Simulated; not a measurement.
GaN: the effect of functional

GaN:

```
Ga N
1.0
     3.20106    0.00000    0.00000
    -1.60053    2.77220    0.00000
     0.00000    0.00000    5.20021
Ga N
2 2
Direct
  0.66667 0.33333 0.50000
  0.33333 0.66667 0.00000
  0.66667 0.33333 0.87500
  0.33333 0.66667 0.37500
```

The cell isn't the ideal one: volume scaled by 1.02.

Alike in all runs:

```yaml
Program: an electronic-structure code
Task: single point
Potentials_or_basis: all-electron LAPW, scalar-relativistic
Cutoff: 390 eV (chosen from the basis error)
Basis_error_allowed: 0.002 eV/atom
k_mesh: 10 × 10 × 5
Occupations: fermi-dirac, width 0.05 eV
Spin: no spin polarisation
```

```csv
functional,gap on the mesh (eV),pressure (GPa),largest force (eV/Å)
LDA,?,?,?
PBEsol,1.79,-2.6,0.13
r2SCAN,2.26,-2.6,0.14
```

Q: What does the run with functional LDA give?

A: gap on the mesh 1.84 eV; pressure -7.7 GPa; largest force 0.12 eV/Å.

Time and hardware: 3 timed runs behind this (inputs of 4 atoms) needed 22 to 26 s of wall time each, on 2 threads of Arm Neoverse V2. The hosts were shared, and the program was a development build.
